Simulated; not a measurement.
Cu₃Pt at 5 GPa (stress–strain coefficients): relaxed-ion elastic tensor

Computed with DFT PBEsol, scalar-relativistic, plane waves, PAW. Cutoff 420 eV, 12×12×12 k-points (Γ-centred), Fermi-Dirac smearing of 0.15 eV. No spin polarisation.

The cell, relaxed at 5 GPa:
```
CELL_PARAMETERS angstrom
3.63836 0.00000 0.00000
0.00000 3.63836 0.00000
0.00000 0.00000 3.63836
ATOMIC_POSITIONS crystal
Cu 0.00000 0.50000 0.50000
Cu 0.50000 0.00000 0.50000
Cu 0.50000 0.50000 0.00000
Pt 0.00000 0.00000 0.00000
```

In a metal, frequencies and elastic constants depend on the k mesh and the smearing, soft modes and shear constants most. Spin–orbit coupling is left out, which can shift energies with elements as heavy as these. Other phases may be more stable at this pressure.

Question: Give the relaxed-ion elastic constants (GPa, Voigt order xx yy zz yz xz xy, on the axes of the cell above).

Answer:
C11 = 277.2, C12 = 197.2, C13 = 197.2, C22 = 277.2, C23 = 197.2, C33 = 277.2, C44 = 111.9, C55 = 111.9, C66 = 111.9 GPa; the others vanish.

Question: Is the crystal stable against homogeneous strain?

Answer: Yes: the least eigenvalue of the tensor is 80.0 GPa.

Question: And the moduli of a polycrystal (Hill averages)?

Answer: B = 224 GPa, G = 74 GPa, E = 200 GPa, ν = 0.35.

Cost: 1 run of about 2.4 core-minutes, on Arm Neoverse V2 (shared hosts).